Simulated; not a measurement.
The elements of this relaxed trial crystal are hidden behind letters.

```
lattice vectors (Å)
   4.0883    0.0000    0.0000
  -2.0441    3.5406    0.0000
   0.0000    0.0000    2.8305
fractional positions
X 0.0000 0.0000 0.0000
Z 0.3333 0.6667 0.0000
Z 0.6667 0.3333 0.0000
```

Method: DFT PBE, scalar-relativistic, plane waves, PAW. Plane waves to 420 eV, a 12×12×16 mesh through Γ for the 3-atom cell and 0.10 eV Gaussian smearing; no spin polarisation.

| Item | Value |
| --- | --- |
| Space group | P6/mmm (No. 191) |
| Conventional cell | a = 4.088 Å, c = 2.830 Å |
| Volume per atom | 13.66 Å³ |
| Density | 4.54 g/cm³ |
| Formation energy | +0.26 eV/atom |
| Gap on the 12×12×16 mesh of the 3-atom cell | 0 eV (a metal) |

Energies are uncorrected and count from the elements' standard states at the same level.

**Question.** X is a d-block element of period 4 and Z is a p-block element of period 3. Which elements are they?

**Answer.** X = Fe, Z = Si, so the formula is FeSi2. Density times volume gives a mean mass of 4.54 × 13.66/1.6605 = 37.3 u per atom, and this set has 37.3 u. Fe has 6 Si at 2.36 Å and 2 Fe at 2.83 Å; Si has 3 Fe at 2.36 Å, 3 Si at 2.36 Å and 2 Si at 2.83 Å. Other sets within the hints have nearly the same mass, so mass alone doesn't settle it; this one was computed.

Trial moments died out on the coarse mesh, so the last step has no spin; another magnetic start might hold. Symmetry constrained the relaxation, so the result can be a saddle point. Another cell of FeSi2 relaxed alike but with spin, in P4/mmm (a cell as deposited in COD), lies 0.64 eV/atom lower, so this cell isn't the stable form at this level.

Wall time of the runs with 3 atoms in the input, where recorded: PBE single point, 6.2 s; PBE cell relaxation (3 runs), 39 s to 2.5 min each. They ran on one thread of Intel Xeon Platinum 8259CL (Skylake/Cascade Lake). Launch command: `dft run input.yaml --threads 1 --pin off --max-ram 2560MiB --backend cpu --events-out ev --progress --plain --runs-dir out`. Each time covers all that its run computed. The hosts were shared, and the program was a development build.
